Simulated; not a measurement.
**In3Ru: the band gap up the ladder of functionals**

One table from this session's results is given with a row withheld; the runs are named, their logs left out.

The runs shown are made with an electronic-structure code. PAW datasets, plane waves. (Simulation; spin polarisation is off.)

## The cell

The cell was relaxed beforehand with r2SCAN.

The symmetry is P4_2/mnm (No. 136, tetragonal); conventional cell a = 7.022 Å, c = 7.299 Å, 22.49 Å³ an atom. Around In lie 3 Ru at 2.69–2.78 Å and 1 In at 3.08 Å; around In lie 2 Ru at 2.65 Å; around Ru lie 8 In at 2.65–2.78 Å.

The structure in full:

```
CELL_PARAMETERS angstrom
7.02186 0.00000 0.00000
0.00000 7.02186 0.00000
0.00000 0.00000 7.29889
ATOMIC_POSITIONS crystal
In 0.15521 0.15521 0.26359
In 0.65521 0.34479 0.76359
In 0.15521 0.15521 0.73641
In 0.84479 0.84479 0.73641
In 0.65521 0.34479 0.23641
In 0.50000 0.00000 0.00000
In 0.00000 0.50000 0.00000
In 0.34479 0.65521 0.76359
In 0.34479 0.65521 0.23641
In 0.84479 0.84479 0.26359
In 0.50000 0.00000 0.50000
In 0.00000 0.50000 0.50000
Ru 0.65598 0.65598 0.00000
Ru 0.15598 0.84402 0.50000
Ru 0.84402 0.15598 0.50000
Ru 0.34402 0.34402 0.00000
```

The first run:

The input, input.yaml:

```yaml
crystal:
  lattice:
    - [7.0218621751, 0.0, 0.0]
    - [0.0, 7.0218621751, 0.0]
    - [0.0, 0.0, 7.298886898]
  atoms:
    - { symbol: In, position: [0.155208744, 0.155208744, 0.2635854872] }
    - { symbol: In, position: [0.655208744, 0.344791256, 0.7635854872] }
    - { symbol: In, position: [0.155208744, 0.155208744, 0.7364145128] }
    - { symbol: In, position: [0.844791256, 0.844791256, 0.7364145128] }
    - { symbol: In, position: [0.655208744, 0.344791256, 0.2364145128] }
    - { symbol: In, position: [0.5, 0.0, 0.0] }
    - { symbol: In, position: [0.0, 0.5, 0.0] }
    - { symbol: In, position: [0.344791256, 0.655208744, 0.7635854872] }
    - { symbol: In, position: [0.344791256, 0.655208744, 0.2364145128] }
    - { symbol: In, position: [0.844791256, 0.844791256, 0.2635854872] }
    - { symbol: In, position: [0.5, 0.0, 0.5] }
    - { symbol: In, position: [0.0, 0.5, 0.5] }
    - { symbol: Ru, position: [0.6559849691, 0.6559849691, 0.0] }
    - { symbol: Ru, position: [0.1559849691, 0.8440150309, 0.5] }
    - { symbol: Ru, position: [0.8440150309, 0.1559849691, 0.5] }
    - { symbol: Ru, position: [0.3440150309, 0.3440150309, 0.0] }
kpoints:
  mp_grid: { grid: [4, 4, 4] }
  band_path:
    path:
      - [[0.0, 0.0, 0.0], [3.441810986358e-52, 0.5, 0.0], [0.5, 0.5, 0.0], [0.0, 0.0, 0.0], [0.0, 0.0, 0.5], [3.441810986358e-52, 0.5, 0.5], [0.5, 0.5, 0.5], [0.0, 0.0, 0.5]]
      - [[3.441810986358e-52, 0.5, 0.0], [3.441810986358e-52, 0.5, 0.5]]
      - [[0.5, 0.5, 0.0], [0.5, 0.5, 0.5]]
    npoints: 10
hamiltonian:
  xc: pbe
scf:
  occupations: { method: fermi_dirac, width: 0.02 }
  n_extra_bands: 8
output:
  forces: true
  stress: true
  eigenvalues: true
```

Among the steps run: PBE bands along the symmetry lines; Single point with r2SCAN; Single point with HSE06; PBE+SOC at the same geometry; Single point with PBE0.

One of the session's tables, all rows but one given; the rest of the session is left out.

| level | gap (eV) |
| --- | --- |
| PBE | 0.24 |
| r2SCAN | 0.38 |
| HSE06 | 0.57 |
| PBE+SOC | 0.24 |
| PBE0 | ? |

**Question.** Estimate the row for PBE0.

The run gave: gap (eV): 1.18. In the column «gap (eV)» it is the highest.

Meshes: PBE 4×4×4, r2SCAN 4×4×4, HSE06 2×2×2, PBE+SOC 4×4×4, PBE0 2×2×2

PBE+SOC gives the least gap, 0.24 eV, and PBE0 the largest, 1.18 eV. PBE reaches 42 % of the HSE06 value, and r2SCAN 67 %. PBE0 lies 0.61 eV above HSE06, which differs from it by screening the long-range exchange. The calculation is for fixed nuclei; the measurement holds lattice motion too.

Caveats from the session: Warnings in the runs' records: stress scf threshold loose, stress exchange threshold loose.

Cost: 5 timed runs behind this (inputs of 16 atoms) took 4.6 s to 1.8 min of wall time each (median 25 s), on one NVIDIA H100 GPU, with 2 threads of AMD EPYC 7R13 (Zen 3). For example: r2SCAN single point, 4.6 s; PBE band structure, 25 s; HSE06 single point, 80 s; PBE0 single point, 1.8 min. This isn't a like-for-like benchmark. The hosts were shared with other jobs. The program was a development build.
